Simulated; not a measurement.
¹¹⁵In NMR of the central transition in Zn₂In₂O₅

Cell: a computed structure from the Materials Project (it need not be an observed phase), taken as it stands.

Space group P6_3mc (No. 186); a = 3.4807, c = 23.1975 Å, γ = 120.00°.

```csv
site,Wyckoff,site symmetry,x,y,z
Zn1,2b,3m.,0.6667,0.3333,0.0569
Zn3,2b,3m.,0.3333,0.6667,0.3179
In5,2a,3m.,0.0000,0.0000,0.1871
In7,2b,3m.,0.6667,0.3333,0.4389
O9,2b,3m.,0.3333,0.6667,0.0347
O11,2b,3m.,0.6667,0.3333,0.1432
O13,2b,3m.,0.3333,0.6667,0.2327
O15,2b,3m.,0.6667,0.3333,0.3438
O17,2b,3m.,0.3333,0.6667,0.4429
```

One atom of each set is listed.

Level of theory: DFT, r2SCAN, plane waves and PAW, scalar-relativistic, 500 eV cutoff, Γ-centred 7×7×1 k-points, Fermi–Dirac smearing 0.02 eV.

¹¹⁵In has I = 9/2 and Q = 772.0 mb (Pyykkö 2018); at 9.4 T its Larmor frequency is ν₀ = 88.2 MHz (from the bare nuclear moment; shielding lowers the observed one by a per cent or two). Only the quadrupole interaction is simulated: positions count from each site's isotropic chemical shift, and shift anisotropy, dipolar and J coupling are left out.

Simulated pattern of one In site (static powder, Gaussian broadening 2 kHz):

```tsv
offset (kHz)	height
-42.90	0
-41.14	4
-39.37	67
-37.61	100
-35.85	64
-34.08	50
-32.32	42
-30.56	38
-28.79	35
-27.03	33
-25.27	31
-23.50	29
-21.74	29
-19.97	27
-18.21	27
-16.45	26
-14.68	26
-12.92	25
-11.16	25
-9.39	25
-7.63	24
-5.87	25
-4.10	24
-2.34	24
-0.58	23
1.19	19
2.95	19
4.71	20
6.48	21
8.24	22
10.00	23
11.77	25
13.53	27
15.29	30
17.06	35
18.82	45
20.58	71
22.35	47
24.11	3
25.87	0
```

**Question.** Which |C_Q| and η does the pattern imply?

**Answer.** The pattern spans 60.8 kHz before broadening and its centre of gravity is at -11.7 kHz, which fixes P_Q; the places of the horns and steps fix η. That gives P_Q = 27.2 MHz, |C_Q| = 27.2 MHz and η = 0.00, the values that the calculation gives site In7 (5 O at 2.01–2.22 Å). The other sites have |C_Q| = 175 MHz. The sign of C_Q can't be read from the pattern.

An axis of threefold or higher order runs through In7, so V_zz lies along it and η is zero.

At this cell the r2SCAN pressure is -7 GPa, so with r2SCAN the cell would shrink if it were relaxed. The entry's cell may itself be off. Without spin–orbit coupling (the program notes it for In) the gradients can shift by some per cent, and by up to a factor of two, as the program warns.

Time and hardware: the run behind this (18 atoms in its input) needed 71 s on one thread of Arm Neoverse V1. Command: `dft run input.yaml --threads 1 --pin off --max-ram 2560MiB --backend cpu --events-out ev --progress --plain --runs-dir out`. The host was shared with other jobs. The program was a development build.
